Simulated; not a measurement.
Two structures of Ge₃N₄ were relaxed with r2SCAN in a plane-wave code, without spin polarisation or spin-orbit coupling; one or both may be hypothetical.

- P31c: the symmetry is P31c (No. 159, trigonal); a = 8.215 Å, c = 5.940 Å in the conventional setting, 12.40 Å³ an atom. Ge has 4 N at 1.82–1.84 Å; Ge has 4 N at 1.84–1.85 Å; N has 3 Ge at 1.82–1.84 Å; N has 3 Ge at 1.84–1.85 Å; N has 3 Ge at 1.83 Å; N has 3 Ge at 1.84 Å.
- Fd-3m: the symmetry is Fd-3m (No. 227, cubic); conventional cell a = 8.215 Å, 9.90 Å³ an atom. Ge is surrounded by 6 N at 1.99 Å; Ge is surrounded by 4 N at 1.89 Å; N is surrounded by 4 Ge at 1.89–1.99 Å.

The second lies 108 meV an atom above the first.

(1) Which of the two does pressure favour?

(2) Estimate the pressure at which their enthalpies meet, taking both as rigid.

(3) What does the energy difference amount to in temperature?

Results:

(1) The denser one, Fd-3m: its volume is smaller by 12.40 − 9.90 = 2.50 Å³ an atom (20.2 %), so its enthalpy H = E + PV rises more slowly.

(2) P ≈ ΔE/ΔV = 108 meV/2.50 Å³ = 43.2 meV/Å³, and 1 meV/Å³ is 0.16022 GPa: P ≈ 6.9 GPa. It is an estimate: the open phase usually compresses more, which shrinks ΔV and raises the pressure, and barriers, vibrations and other phases are left out.

(3) ΔE/k_B = 108/0.08617 = 1253 K, or 4.2 times k_B T at 300 K (a scale, not a transition temperature); as a molar quantity, 10.4 kJ per mole of atoms.

Cost: 8 timed runs behind this (inputs of 14 to 28 atoms) took 5.9 to 72 s of wall time each (median 19 s), on one NVIDIA H100 GPU, with 1 to 4 threads of AMD EPYC 7R13 (Zen 3). Of these: r2SCAN single point (2 runs), 5.9 to 21 s each; r2SCAN relaxation (2 runs), 17 to 72 s each. Each time covers all that its run computed. The hosts were shared, so the times are rough. The program was a development build.
